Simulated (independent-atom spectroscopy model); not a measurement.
SiCCl₃F₃: photoelectron survey

Material: SiCCl₃F₃, density 1.989 g/cm³ (from a cell in the Crystallography Open Database). Peak areas are calculated for a homogeneous solid (computed cross sections, dipole angular factors, TPP-2M paths, tabulated binding energies of the elements, no chemical shifts). The TPP-2M gap parameter is set to 0, which shortens the paths if the solid is an insulator. At this photon energy non-dipole terms are ignored and TPP-2M is extrapolated. Listed are full shells bound by more than 14 eV, with kinetic energy above 150 eV and area above 1 % of the strongest (a doublet is listed only if both partners pass the cuts on binding and kinetic energy, and then whole if its stronger partner passes 1 %); Auger lines and the 2s levels of N, O and F are left out, and shallow levels are bands in real solids.

Conditions: photon energy 5414.7 eV, 54.7° between source and analyser.

Peaks as binding energy (eV) (assignment, relative intensity): 18.0 (Cl 3s, 1.2), 149.7 (Si 2s, 1.8), 200.0 (Cl 2p3/2, 2.9), 202.0 (Cl 2p1/2, 1.5), 270.0 (Cl 2s, 11.4), 685.4 (F 1s, 14.7), 1839.0 (Si 1s, 21.7), 2822.0 (Cl 1s, 100.0).

Question: How do the shares of the listed intensity compare with the atomic fractions?

Answer: Cl: 75.4 % of the intensity, 37.5 % of the atoms; Si: 15.1 % of the intensity, 12.5 % of the atoms; F: 9.4 % of the intensity, 37.5 % of the atoms. Subshell cross sections and mean free paths differ from peak to peak. No peak is listed for C (not excited, outside the range or under the cut).
